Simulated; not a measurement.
# InSe: levels at named points

Aim: the gap, band edges and levels at named points of InSe.

The COD entry's cell or inner coordinates are ideal or old and differ from later refinements, so a difference from it is no clean test against experiment.

Program: an electronic-structure code. Level of theory: DFT PBE+D3(BJ), scalar-relativistic, plane waves, PAW. These are calculated values, not measurements.

That is the level of the relaxation; later steps name their own.

1 further run of the same task is left out (set aside as unsound or not needed).

**Experimental background.**

From “The Interaction of Hydrogen with the van der Waals Crystal γ-InSe”, 2020, pmc:7321205, for a bulk crystal of InSe at 10 K: band gap 1.34 ± 0.002 eV (an exciton energy, a little under the gap).

The results are compared with them further down.

## Step 1: The system as given

Symmetry: R3m, No. 160, trigonal system. The conventional cell has a = 4.037 Å, b = 4.037 Å, c = 24.908 Å, α = 90.00°, β = 90.00°, γ = 120.00°. Around In (site symmetry 3m) lie 3 Se at 2.66 Å and 1 In at 2.79 Å. Se (site symmetry 3m) is surrounded by 3 In at 2.66 Å.

Structure file:

```cif
data_structure
_symmetry_space_group_name_H-M 'R3m:H'
_symmetry_Int_Tables_number 160
_cell_length_a 4.0370
_cell_length_b 4.0370
_cell_length_c 24.9082
_cell_angle_alpha 90.000
_cell_angle_beta 90.000
_cell_angle_gamma 120.000
_cell_volume 351.55
loop_
_atom_site_label
_atom_site_type_symbol
_atom_site_symmetry_multiplicity
_atom_site_Wyckoff_symbol
_atom_site_fract_x
_atom_site_fract_y
_atom_site_fract_z
_atom_site_occupancy
In1 In 3 a 0.00000 0.00000 0.00039 1
In2 In 3 a 0.66667 0.33333 0.22157 1
Se1 Se 3 a 0.33333 0.66667 0.05194 1
Se2 Se 3 a 0.00000 0.00000 0.17010 1
```

This cell was relaxed beforehand with the same method: volume 29.30 Å³/atom, gap on the mesh 0.30 eV.

## Step 2: Band edges over the whole zone

input.yaml reads:

```yaml
crystal:
  lattice:
    - [2.0184887249, 1.1653750087, 8.3027172696]
    - [-2.0184887249, 1.1653750087, 8.3027172696]
    - [0.0, -2.3307500174, 8.3027172696]
  atoms:
    - { symbol: In, position: [-0.0003856653, -0.0003856653, -0.0003856653] }
    - { symbol: In, position: [0.1117587352, 0.1117587352, 0.1117587352] }
    - { symbol: Se, position: [0.6147242528, 0.6147242528, 0.6147242528] }
    - { symbol: Se, position: [0.8299026773, 0.8299026773, 0.8299026773] }
basis:
  ecutwfc: 420
kpoints:
  mp_grid: { grid: [12, 12, 12] }
  band_path: { path: [VBM, CBM], npoints: 2 }
hamiltonian:
  xc: pbe
  dispersion: d3bj
scf:
  occupations: { method: gaussian, width: 0.02 }
output:
  forces: true
  stress: true
  eigenvalues: true
```

The run is started by

```bash
$ dft run input.yaml --threads 4 --pin off --max-ram 10240MiB --backend cpu --events-out ev --progress --plain --runs-dir out
```

The log of the run, shortened:

```text
Warning: RAYON_NUM_THREADS=4 ignored (pool sized by the plan → 4); use --threads N
[...]
Pseudopotentials: kind: paw
Pseudopotential: In, paw, valence charge 13, recommended cutoff 420 eV (normal), In.paw
Pseudopotential: Se, paw, valence charge 16, recommended cutoff 420 eV (normal), Se.paw
Functional definition: PBE
[...]
Crystal: 4 atoms, lattice volume = 117.183 Å³
Basis set: ecut = 420 eV, 2295 PW (Γ), FFT grids on a1−a3, a2−a3, a3, exchange–correlation on 54×54×120 points (8 copies of the dense FFT grid, shifted against one another)
Bands: 35, of which v1, the nominal top of the filled ones, is band 29 counted from 1 (28 counted from 0)
Symmetry: 6 space group operations
Space group: R3m (ITA 160), of the structure as read, at distance tolerance 4.9e-5 Å
k-points: 189 of 1728 (time reversal used)
[...]
SCF iter   1: F=—  HF=-22137.086978 eV  |F-HF|=—  |Δ(HF+E_count)|=         —  Δρ=1.65e-3  dr2=8.14e-3  ethr=1.77e-3  ⟨swp⟩=7.1  Hψ=27501  notcnv=0
[...]
SCF iter   7: F=-22137.083399 eV  HF=-22137.083399 eV  |F-HF|=1.18e-9  |Δ(HF+E_count)|=   1.64e-7  Δρ=2.74e-6  dr2=9.08e-9  ethr=1.72e-10  ⟨swp⟩=8.2  Hψ=24820  notcnv=0
[...]
NSCF: frozen V_eff on 32 k-points
NSCF: frozen V_eff on 32 k-points
NSCF: frozen V_eff on 12 k-points
NSCF: frozen V_eff on 3 k-points
NSCF: frozen V_eff on 3 k-points
NSCF: frozen V_eff on 3 k-points
NSCF: frozen V_eff on 3 k-points
NSCF: frozen V_eff on 3 k-points
NSCF: frozen V_eff on 3 k-points
SCF converged after 7 iterations
Free energy (F): -22137.083399 eV
[...]
E sigma→0 (E₀):  -22137.083399 eV
Fermi energy:    7.458466 eV
[...]
--- Forces (eV/Å), atoms counted from 1 ---
  atom   1  In    -0.00000000    -0.00000000    -0.00028113
  atom   2  In     0.00000000    -0.00000000     0.00027998
  atom   3  Se     0.00000000     0.00000000    -0.00019958
  atom   4  Se     0.00000000     0.00000000     0.00021445
[...]
--- Stress (GPa, compression-positive) ---
       -0.002061       0.000000       0.000000
        0.000000      -0.002061      -0.000000
        0.000000      -0.000000       0.000024
  P = ⅓ Tr σ = -0.0014 GPa (-0.014 kbar)
--- Band table (eV; the first three rows and the last of 189) ---
[...]
```

Wall time 12 s (4 threads of Intel Xeon 6975P-C (Granite Rapids), shared host); peak memory 0.83 GiB.

## Step 3: Levels with PBE+D3(BJ) on the hybrid's mesh

input.yaml, as its differences from that of step 2:

```diff
@@ -13,4 +13,14 @@
 kpoints:
-  mp_grid: { grid: [12, 12, 12] }
-  band_path: { path: [VBM, CBM], npoints: 2 }
+  mp_grid: { grid: [6, 6, 6] }
+  band_path:
+    path:
+      - [0.0, 0.0, 0.0]
+      - [-0.5, -0.5, -0.5]
+      - [-0.5, -0.1798007462, -0.8201992538]
+      - [-0.1798007462, 0.1798007462, -0.5]
+      - [0.0, 0.0, -0.5]
+      - [0.0, 0.3399003731, -0.3399003731]
+      - [-0.3399003731, 0.0, -0.6600996269]
+      - [-0.5, 0.0, -0.5]
+    npoints: 1
 hamiltonian:
@@ -20,2 +30,3 @@
   occupations: { method: gaussian, width: 0.02 }
+  n_extra_bands: 5
 output:
```

The run is started by

```bash
$ dft run input.yaml --threads 4 --pin off --max-ram 10240MiB --backend cpu --events-out ev --progress --plain --runs-dir out
```

The log of the run:

```text
Warning: RAYON_NUM_THREADS=4 ignored (pool sized by the plan → 4); use --threads N
basis.fft_grid_basis auto: the FFT boxes are laid along the combinations [[1, 0, -1], [0, 1, -1], [0, 0, 1]] of the cell's own vectors, 4.037, 4.037 and 8.624 Å long. The dense box has 27×27×60 points. Along the cell's own vectors, as sized, it would have 60×60×60, 4.94 times as many. Of the 6 symmetry operations that the crystal satisfies within crystal.symmetry.tolerance (time reversal apart; of a slab, those that keep its plane) the dense box along the cell's own vectors carries 6, and the one as laid loses 4 of those. basis.fft_grid_basis: typed keeps the cell's own vectors: state it where this run's energies or levels are differenced outside the engine with another run's, or held beside a run that keeps those vectors.
scf.n_extra_bands = 5 over 29 filled bands (N_el = 58.0): the run solves 34 bands
Engine: dft, x86_64-unknown-linux-gnu
Pseudopotentials: kind: paw
Pseudopotential: In, paw, valence charge 13, recommended cutoff 420 eV (normal), In.paw
Pseudopotential: Se, paw, valence charge 16, recommended cutoff 420 eV (normal), Se.paw
Functional definition: PBE
  parameter kappa = 0.804
  parameter beta = 0.06672455060314922
  exchange = pbe_x(kappa = kappa, mu = beta*pi^2/3)
  correlation = pbe_c(beta = beta)
Crystal: 4 atoms, lattice volume = 117.183 Å³
Basis set: ecut = 420 eV, 2295 PW (Γ), FFT grids on a1−a3, a2−a3, a3, exchange–correlation on 54×54×120 points (8 copies of the dense FFT grid, shifted against one another)
Bands: 34, of which v1, the nominal top of the filled ones, is band 29 counted from 1 (28 counted from 0)
Symmetry: 6 space group operations
Space group: R3m (ITA 160), of the structure as read, at distance tolerance 4.9e-5 Å
k-points: 32 of 216 (time reversal used)
Non-local potential: In, projectors of the file, l = 0: 2, l = 1: 2, l = 2: 2, l = 3: 2
Non-local potential: Se, projectors of the file, l = 0: 2, l = 1: 2, l = 2: 3, l = 3: 1
PAW form: soft (Blöchl's): semilocal exchange-correlation on the pseudo side does not see the compensation charge
PAW one-centre angular grid: In, 590 points (default); XC on 64 Gauss nodes
PAW one-centre angular grid: Se, 590 points (default); XC on 64 Gauss nodes
Initial density: superposition of atomic densities (neutral atoms: chi_scale 0, normalization atom), corrected by the library's trained network
Initial wavefunctions: pseudopotential atomic-orbital guess
Functional: x = pbe(κ = 0.804, μ = 0.2195149727645171), c = pbe(β = 0.06672455060314922)
SCF iter   1: F=—  HF=-22137.081574 eV  |F-HF|=—  |Δ(HF+E_count)|=         —  Δρ=1.57e-3  dr2=7.33e-3  ethr=1.77e-3  ⟨swp⟩=7.0  Hψ=4457  notcnv=0
preconditioner: auto → Resta (q_TF=auto, 2.427 Å⁻¹)  ε∞=3.5  [insulator: Δε(μ)=0.294 eV  Ē_g=13.473 eV  σ=0.020 eV  W_gap=1.00  n_scr=30 (ndim 8)  ℏωp=21.1 eV  f_vac=0.083  D(μ)=0.00/eV (n_scr^D=0)  ε∞_Penn≈3.5]
SCF iter   2: F=—  HF=-22137.077886 eV  |F-HF|=—  |Δ(HF+E_count)|=   3.69e-3  Δρ=7.58e-4  dr2=5.59e-4  ethr=1.26e-5  ⟨swp⟩=2.2  Hψ=2091  notcnv=0  defer=32
SCF iter   3: F=—  HF=-22137.077934 eV  |F-HF|=—  |Δ(HF+E_count)|=   4.75e-5  Δρ=3.65e-4  dr2=1.48e-4  ethr=9.64e-7  ⟨swp⟩=2.0  Hψ=1625  notcnv=0  defer=32
SCF iter   4: F=—  HF=-22137.078023 eV  |F-HF|=—  |Δ(HF+E_count)|=   8.95e-5  Δρ=1.57e-4  dr2=3.38e-5  ethr=2.55e-7  ⟨swp⟩=2.0  Hψ=1282  notcnv=0  defer=32
SCF iter   5: F=—  HF=-22137.078038 eV  |F-HF|=—  |Δ(HF+E_count)|=   1.53e-5  Δρ=3.95e-5  dr2=3.15e-6  ethr=5.82e-8  ⟨swp⟩=3.0  Hψ=1984  notcnv=0  defer=32
SCF iter   6: F=—  HF=-22137.078041 eV  |F-HF|=—  |Δ(HF+E_count)|=   2.23e-6  Δρ=8.64e-6  dr2=1.34e-7  ethr=5.43e-9  ⟨swp⟩=2.0  Hψ=1663  notcnv=0  defer=32
SCF iter   7: F=-22137.078041 eV  HF=-22137.078041 eV  |F-HF|=4.80e-9  |Δ(HF+E_count)|=   1.44e-7  Δρ=4.02e-6  dr2=1.47e-8  ethr=1.72e-10  ⟨swp⟩=8.1  Hψ=4376  notcnv=0
SCF 1 converged in 7 iterations: F = -22137.078041 eV  dr2 = 1.47e-8
NSCF: frozen V_eff on 8 k-points
SCF converged after 7 iterations
Free energy (F): -22137.078041 eV
Harris-Foulkes:  -22137.078041 eV  (|F-HF|=4.80e-9)
Internal energy: -22137.078041 eV  (E = F + TS)
E sigma→0 (E₀):  -22137.078041 eV
Fermi energy:    7.459696 eV
--- Per-component energies (eV) ---
  E_band       = -912.547327
  E_kinetic    = 722.405801
  E_local      = -7874.663639  (includes V_loc(G=0)·N_el)
  E_nonlocal   = -457.061036
  E_hartree    = 3630.187321
  E_xc         = -638.649048
  E_vxc        = -394.398341  (∫ρ·V_xc dr)
  E_paw        = -12132.686275  (= ΣΔE_a)
  E_vpaw       = -169.210048  (= ΣTr[D̂ρ^β])
  E_aug_tail   = -0.001157  (compensation charges beyond the density's cutoff)
  E_ewald      = -5385.410957
  E_disp       = -1.199050  (pairwise vdW)
  E_smearing   = -0.000000  (= −TS)
  E_closure    = 0.000000  (closes the sum)
  Σ components = -22137.078041   (vs F -22137.078041, Δ=0.00e0)
--- Forces (eV/Å), atoms counted from 1 ---
  atom   1  In     0.00000000    -0.00000000    -0.00286512
  atom   2  In     0.00000000    -0.00000000     0.00276105
  atom   3  Se     0.00000000     0.00000000     0.00239172
  atom   4  Se     0.00000000     0.00000000    -0.00228014
  max |Σ_I F_I| component: 7.51e-6 eV/Å
--- Stress (GPa, compression-positive) ---
        0.032539       0.000000       0.000000
        0.000000       0.032539       0.000000
        0.000000       0.000000      -0.015697
  P = ⅓ Tr σ = 0.0165 GPa (0.165 kbar)
--- Band table (eV; the first three rows and the last of 32) ---
  k-point 0: bands = ["-40.1807", "-40.1807", "-40.1767", "-40.1767", "-40.1538", "-40.1538", "-40.1516", "-40.1516", "-40.1438", "-40.1422", "-7.5337", "-7.3461", "-7.3461", "-7.2617", "-7.2617", "-7.2549", "-7.2549", "-7.0793", "-7.0793", "-7.0499", "-6.2219", "-5.7604", "0.9500", "3.9028", "5.7139", "5.9275", "5.9275", "6.0686", "6.0686", "9.0029", "9.3233", "11.5523", "11.5523", "12.4063"]
  k-point 1: bands = ["-40.1807", "-40.1807", "-40.1767", "-40.1767", "-40.1538", "-40.1538", "-40.1516", "-40.1516", "-40.1438", "-40.1422", "-7.5363", "-7.4286", "-7.3489", "-7.3433", "-7.2618", "-7.2440", "-7.2411", "-7.1162", "-7.0815", "-6.9893", "-5.9438", "-5.5324", "1.1358", "3.3583", "4.5567", "5.5189", "5.6148", "5.8066", "6.2311", "9.3361", "9.9502", "10.8998", "11.7684", "11.7994"]
  k-point 2: bands = ["-40.1807", "-40.1805", "-40.1767", "-40.1765", "-40.1539", "-40.1538", "-40.1517", "-40.1516", "-40.1437", "-40.1421", "-7.6021", "-7.4820", "-7.4768", "-7.3431", "-7.2750", "-7.2088", "-7.2077", "-7.1359", "-7.0853", "-6.9370", "-5.3626", "-5.0643", "1.2138", "2.2935", "3.4597", "5.1276", "5.2594", "5.3199", "6.0519", "8.7570", "9.2645", "11.0411", "11.4907", "11.9507"]
  k-point 31: bands = ["-40.1807", "-40.1807", "-40.1767", "-40.1767", "-40.1538", "-40.1538", "-40.1516", "-40.1516", "-40.1438", "-40.1422", "-7.5340", "-7.3463", "-7.3463", "-7.2615", "-7.2615", "-7.2549", "-7.2549", "-7.0792", "-7.0792", "-7.0573", "-6.0929", "-5.9014", "1.3248", "2.9554", "5.8580", "5.8580", "6.1468", "6.1468", "7.3110", "7.6084", "9.4039", "11.4535", "11.4535", "12.8408"]
```

Wall time 2.1 s (4 threads of Intel Xeon 6975P-C (Granite Rapids), shared host); peak memory 0.47 GiB.

Levels at named points, in eV from the top of the last band filled by count:

| point | band 27 | band 28 | band 29 | band 30 | band 31 | band 32 |
| --- | --- | --- | --- | --- | --- | --- |
| Γ | -1.38 | -1.24 | -1.24 | 1.69 | 2.01 | 4.24 |
| T | -1.16 | -1.16 | 0.00 | 0.30 | 2.09 | 4.14 |
| H_2 | -2.55 | -2.27 | -1.79 | 1.64 | 2.37 | 3.28 |
| H_0 | -2.55 | -2.27 | -1.79 | 1.64 | 2.37 | 3.28 |
| L | -2.39 | -2.21 | -1.68 | 1.10 | 1.93 | 3.66 |
| S_0 | -2.59 | -2.24 | -1.75 | 1.71 | 2.26 | 3.31 |
| S_2 | -2.59 | -2.24 | -1.75 | 1.71 | 2.26 | 3.31 |
| F | -2.55 | -2.02 | -1.52 | 1.07 | 1.95 | 3.29 |

[end of part 1 of 2]
